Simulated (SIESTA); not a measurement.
HfS2 under changes of volume

One of the cells (23.157 Å³/atom); the others are scaled copies at fixed shape and fractional positions:

```
CELL_PARAMETERS angstrom
3.63966 0.00000 0.00000
-1.81983 3.15204 0.00000
0.00000 0.00000 6.05556
ATOMIC_POSITIONS crystal
Hf 0.00000 0.00000 0.00000
S 0.33333 0.66667 0.23605
S 0.66667 0.33333 0.76395
```

The cell is a database's computed one.

```yaml
Program: SIESTA 5.4.2
Functional: vdW-DF-cx
Potentials_or_basis: PseudoDojo 0.4 standard (PBE files)
Basis: DZP (energy shift 0.002 Ry)
Grid_cutoff: 800 Ry
Energy_shift: 0.002 Ry
k_mesh: 8 × 8 × 5
Occupations: fermi-dirac, width 0.05 eV
Spin: no spin polarisation
```

| volume (Å³/atom) | energy over the lowest point (meV/atom) | pressure (GPa) | gap on the mesh (eV) | largest force (eV/Å) |
| --- | --- | --- | --- | --- |
| 21.768 | ? | ? | ? | ? |
| 22.231 | 10.59 | 4.1 | 0.96 | 0.975 |
| 22.694 | 2.15 | 1.8 | 0.99 | 0.682 |
| 23.157 | 0.00 | -0.3 | 1.02 | 0.410 |
| 23.620 | 3.51 | -2.1 | 1.03 | 0.157 |
| 24.084 | 12.12 | -3.8 | 1.05 | 0.080 |
| 24.547 | 25.30 | -5.3 | 1.07 | 0.298 |

What does the run at 21.768 Å³/atom give?

Energy over the lowest point 26.02 meV/atom; pressure 6.6 GPa; gap on the mesh 0.92 eV; largest force 1.289 eV/Å.

Worked out: A Birch-Murnaghan fit of order 3 (a polynomial in V^(-2/3)) to the other rows has its minimum at 23.09 Å³/atom with B0 = V·E''(V) = 99 GPa and B' = 4.3 at fixed shape and positions, which overstates the stiffness. It gives 26.03 meV/atom at 21.768 Å³/atom, against the run's 26.02, and -dE/dV = 6.6 GPa, against 6.6. A parabola through the other rows of the gap, of slope 1.58 eV per unit of ln V there, extrapolates to 0.93 eV, against the run's 0.92.

Energies are extrapolated to zero smearing.

Caveats: semicore shells carry a single zeta, which can move pressures by several GPa and volumes by a few percent; the potentials were made for another functional, which shifts forces and pressure; spin-orbit coupling is left out, which moves the levels of the heavy elements; an odd mesh through Γ misses points on the zone boundary, where band edges often lie; the basis of atomic orbitals isn't converged, which shifts pressures, moduli and gaps.

Timing: 7 timed runs behind this (vdW-DF-cx single point; inputs of 3 atoms) took 71 to 88 s of wall time each (median 76 s), on one thread of Arm Neoverse V2. Launch command of the longest: `siesta < HfS2.fdf > HfS2.out 2>&1`. The hosts were shared with other jobs, which can slow a run.
